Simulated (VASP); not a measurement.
Crystal: SrB6.

```
Sr B
1.0
     4.19000    0.00000    0.00000
     0.00000    4.19000    0.00000
     0.00000    0.00000    4.19000
Sr B
1 6
Direct
  0.00000 0.00000 0.00000
  0.50000 0.79300 0.50000
  0.50000 0.20700 0.50000
  0.79300 0.50000 0.50000
  0.20700 0.50000 0.50000
  0.50000 0.50000 0.79300
  0.50000 0.50000 0.20700
```

* Program: VASP 6.6.1
* Task: relaxation of cell and atoms
* Functional: r2SCAN
* Potentials or basis: VASP PAW PBE potentials, release 64 (Sr_sv, B)
* Cutoff: 600 eV
* k mesh: 6 × 6 × 6
* Occupations: gaussian, width 0.02 eV
* Spin: no spin polarisation

At the start: pressure 1.4 GPa; volume 10.51 Å³/atom.

**Question.** Where does the relaxation end?

**Answer.** Over 9 steps the energy falls by 5.8 meV/atom; space group Pm-3m (No. 221, to 0.05 Å).

The path:
| step | energy change (eV) | largest force (eV/Å) | pressure (GPa) | volume (Å³) |
| --- | --- | --- | --- | --- |
| 1 | 0.0000 | 0.8962 | 1.41 | 73.56 |
| 2 | 0.1073 | 1.6720 | -3.31 | 74.55 |
| 3 | -0.0398 | 0.0015 | -0.62 | 73.90 |
| 4 | -0.0399 | 0.0121 | -0.57 | 73.89 |
| 5 | -0.0398 | 0.0262 | -0.54 | 73.89 |
| 6 | -0.0404 | 0.0233 | 0.11 | 73.55 |
| 7 | -0.0404 | 0.0236 | 0.05 | 73.58 |
| 8 | -0.0404 | 0.0233 | -0.05 | 73.58 |
| 9 | -0.0405 | 0.0002 | 0.00 | 73.58 |

Final structure:
```
Sr B
1.0
     4.19040    0.00000    0.00000
     0.00000    4.19040    0.00000
     0.00000    0.00000    4.19040
Sr B
1 6
Direct
  0.00000 0.00000 0.00000
  0.50000 0.79675 0.50000
  0.50000 0.20325 0.50000
  0.79675 0.50000 0.50000
  0.20325 0.50000 0.50000
  0.50000 0.50000 0.79675
  0.50000 0.50000 0.20325
```

Caveat: the PAW data sets were made with another functional, which shifts forces and pressure a little.

Cost: the r2SCAN cell relaxation behind this (7 atoms in its input) took 2.8 min (wall time) on 4 MPI ranks of Intel Xeon Platinum 8559C (Emerald Rapids). Command: `mpirun -np 4 vasp_std > vasp.out`. The host was shared with other jobs, which can slow a run.
